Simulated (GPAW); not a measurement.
Set up this calculation in GPAW 26.7.0, as an ASE script.

```
Task                : single point
Functional          : PBE
Potentials or basis : GPAW PAW data sets (gpaw-data 1.2.1)
Cutoff              : 700 eV
Basis               : pw
k mesh              : 4 × 4 × 4
Occupations         : fermi-dirac, width 0.05 eV
Spin                : no spin polarisation
Maxiter             : 80
```

Nb3Au:

```xyz
8
Lattice="5.2150 0.0000 0.0000 0.0000 5.2150 0.0000 0.0000 0.0000 5.2150" Properties=species:S:1:pos:R:3 pbc="T T T"
Au    2.6075    2.6075    2.6075
Au    0.0000    0.0000    0.0000
Nb    0.0000    2.6075    1.3037
Nb    0.0000    2.6075    3.9112
Nb    1.3037    0.0000    2.6075
Nb    3.9112    0.0000    2.6075
Nb    2.6075    1.3037    0.0000
Nb    2.6075    3.9112    0.0000
```

One way to write it, as run:

run.py

```python
from ase.dft.bandgap import bandgap
from ase.io import write
from ase.spacegroup import crystal
from ase.units import GPa
from gpaw import GPAW, PW

# Au 2a
# Nb 6c
atoms = crystal(['Au', 'Nb'],
                basis=[[0.5, 0.5, 0.5],
                       [0.0, 0.5, 0.25]],
                spacegroup=223, setting=1,  # Pm-3n
                cellpar=[5.215, 5.215, 5.215, 90.0, 90.0, 90.0],
                primitive_cell=True)

calc = GPAW(mode=PW(700),
            xc='PBE',
            kpts={'size': (4, 4, 4), 'gamma': True},
            occupations={'name': 'fermi-dirac', 'width': 0.05},
            nbands=87,
            convergence={'density': 1e-05, 'energy': 1e-05},
            maxiter=80,
            txt='gpaw.txt')
atoms.calc = calc
energy = atoms.get_potential_energy()
forces = atoms.get_forces()
stress = atoms.get_stress()
calc.write('gs.gpw')
write('result.traj', atoms)
print(f'Energy: {energy:.6f} eV')
print('Forces (eV/A):')
print(forces.round(4))
print('Stress (GPa):', (stress / GPa).round(3))
print('Fermi level:', round(calc.get_fermi_level(), 4), 'eV')
print(f'Gap: {bandgap(calc)[0]:.4f} eV, direct: {bandgap(calc, direct=True)[0]:.4f} eV')
```

Potentials or basis: GPAW PAW data sets (gpaw-data 1.2.1), pw.

The run is started by

```sh
$ OMP_NUM_THREADS=1 python run.py
```

It gave:

The pressure is 1.2 GPa. The band gap on the k mesh is none (metal or under the smearing width).

Caveat: with these Cu and Au data sets, volumes or pressures lay over 1.5 % or 2 GPa off other programs in two to four cells of ten.

Run time: 3 min on 1 thread of Intel(R) Xeon(R) Processor @ 2.50GHz (Skylake/Cascade Lake), with other jobs on the host, peak memory 0.36 GiB.
